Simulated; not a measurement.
A 6-atom cell of YSF (P4/nmm) from a materials database, relaxed with r2SCAN in a PAW code: the symmetry is P4/nmm (No. 129, tetragonal); a = 3.777 Å, c = 6.820 Å in the conventional setting, 16.22 Å³ an atom. Y has 4 F at 2.44 Å and 5 S at 2.81–2.86 Å; S has 5 Y at 2.81–2.86 Å; F has 4 Y at 2.44 Å. The primitive cell holds 6 atoms in 97.29 Å³. No spin polarisation and no zero-point or thermal motion.

Computed values: PBE gives a gap of 1.35 eV and PBE0 (25 % exact exchange) 2.99 eV; one over PBE's mean ε∞ is 0.171. HSE06 (4×4×2) gives a least gap of 2.28 eV, direct.

(1) What is the density?

(2) Taking the gap as linear in the share of unscreened exchange, estimate the gap of the hybrid whose share is 1/ε∞.

(3) At what wavelength does absorption set in by HSE06, excitons left aside?

Answers

(1) The cell holds 2 Y, 2 S, 2 F: M = 2×88.906 + 2×32.060 + 2×18.998 = 279.93 u in V = 97.29 Å³. ρ = 1.66054 × M/V = 1.66054 × 279.93/97.29 = 4.778 g/cm³, for the static r2SCAN lattice.

(2) The slope is (2.99 − 1.35)/0.25 = 6.56 eV per unit share, so E_g ≈ 1.35 + 6.56 × 0.171 = 2.47 eV. The run with that share gives 2.45 eV (4×4×2 mesh), -0.02 eV from the straight line.

(3) λ = 1239.84 eV nm/E: 544 nm for the least gap. The direct edge lies in the visible range.

Spin-orbit coupling is left out.

The meshes of the hybrids are coarse, so their gaps aren't converged to the digits shown.

Cost: 8 timed runs behind this (inputs of 6 atoms) took 2.2 to 41 s of wall time each (median 19 s), on 4 threads of Arm Neoverse V2. For example: PBE band structure, 3 s; PBE relaxation, 7.3 s; r2SCAN relaxation, 15 s; HSE06 single point, 22 s; PBE0 single point, 25 s. Each time covers all that its run computed. The hosts were shared, so the times are rough. The program was a development build.
